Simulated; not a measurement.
Runs of the program on LaTe. It takes space group Fm-3m (No. 225, cubic). The conventional cell has a = 6.436 Å, b = 6.436 Å, c = 6.436 Å, α = 90.00°, β = 90.00°, γ = 90.00°. La (site symmetry m-3m) has 6 Te at 3.22 Å as nearest neighbours. Around Te (site symmetry m-3m) lie 6 La at 3.22 Å.

```csv
task,level,smearing,gap on the mesh (eV),pressure (GPa)
single point,PBE,gaussian 0.023 eV,none,1.4
band structure,LDA,fermi-dirac 0.05 eV,-,-2.5
band structure,PBEsol,fermi-dirac 0.05 eV,-,(a)
single point,PBE,gaussian 0.013 eV,none,1.4
single point,PBE,gaussian 0.024 eV,none,1.4
single point,PBE,gaussian 0.019 eV,none,1.4
single point,PBE,gaussian 0.025 eV,none,1.4
```

Alike in all rows: potentials or basis all-electron LAPW, scalar-relativistic; no spin polarisation; cell as given; k mesh 7 × 7 × 7; cutoff (eV) 163; basis error allowed 0.001 eV/atom.

Problem. Estimate the missing entries.

Solution. (a) -1.2.

Caveats: spin-orbit coupling is left out, which moves the levels of the heavy elements (some runs).

A k mesh can miss the band edges, and the runs leave out spin-orbit coupling on La, Te.

A gap of «none» marks a metal or a gap under the smearing width.

Wall-clock times with 2 atoms in the input: PBE single point (5 runs), 3.5 to 3.6 s each on 2 threads of Arm Neoverse V1; LDA band structure, 5.2 s on 2 threads of Arm Neoverse V2; PBEsol band structure, 5.9 s on 2 threads of Arm Neoverse V2. The times give a sense of scale, and aren't a controlled comparison. The hosts were shared with other jobs. The program was a development build.
